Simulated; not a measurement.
SnO: O-17 NMR of the central transition

Cell: a structure deposited in the COD, ions relaxed with PBE at fixed cell.

```xyz
8
Lattice="2.5000 -2.8600 0.0000 2.5000 2.8600 0.0000 0.0000 0.0000 11.1200" Properties=species:S:1:pos:R:3 pbc="T T T"
Sn    0.0000   -0.0004   -0.1577
Sn    0.0000    0.0004    5.4023
Sn    2.5000    0.0018    3.0154
Sn    2.5000   -0.0018    8.5754
O     3.7495   -1.4295    4.2090
O     1.2505    1.4295    9.7690
O     1.2505   -1.4295    4.2090
O     3.7495    1.4295    9.7690
```

Atoms are numbered from 1 in the order listed; like atoms form one site, named after its first atom.

Method: Kohn–Sham DFT, PBE, plane waves and PAW, scalar-relativistic, 420 eV cutoff, Γ-centred 12×12×5 k-points, Fermi–Dirac smearing 0.05 eV.

O-17 has I = 5/2 and Q = -25.58 mb (Pyykkö 2018); at 7.05 T its Larmor frequency is ν₀ = 40.7 MHz. Only the quadrupole interaction is simulated: positions count from each site's isotropic chemical shift, and J coupling is left out, as are shift anisotropy and dipolar coupling, which fast spinning averages.

Problem. Simulate the second-order pattern (fast magic-angle spinning, Gaussian broadening 0.2 kHz) of site O (4 Sn at 2.24 Å).

Solution. The calculation gives C_Q = 3.12 MHz and η = 0.42, so ν_Q = 0.467 MHz and the centre of gravity lies at -37.2 ppm (-1.51 kHz).

```
offset (kHz)  height
      -3.861       0
      -3.735       2
      -3.609       7
      -3.483       9
      -3.358      10
      -3.232      10
      -3.106      10
      -2.980      11
      -2.854      17
      -2.728      30
      -2.602      38
      -2.477      42
      -2.351      48
      -2.225      60
      -2.099      88
      -1.973     100
      -1.847      84
      -1.721      75
      -1.596      72
      -1.470      73
      -1.344      76
      -1.218      84
      -1.092     100
      -0.966      99
      -0.840      81
      -0.715      68
      -0.589      61
      -0.463      56
      -0.337      50
      -0.211      33
      -0.085       8
       0.040       0
```

At this cell the PBE pressure is 2.1 GPa (principal stresses up to 13 GPa in size), so it isn't the equilibrium cell of PBE. The entry's cell may itself be off. Without spin–orbit coupling (the program notes it for Sn) the gradients can shift by some per cent, and by up to a factor of two, as the program warns. The database positions were far from equilibrium, so the relaxed structure may not be the compound's real one.

The relaxation (6 steps) took 4.4 min of wall time (4.4 min of CPU time) and 1.1 GiB at its peak, on 1 thread of Intel Xeon 6975P-C (Granite Rapids) (x86_64; 16 cores open to the job, memory cap 3.0 GiB, no GPU), a shared host with a load of 0.5 a core.
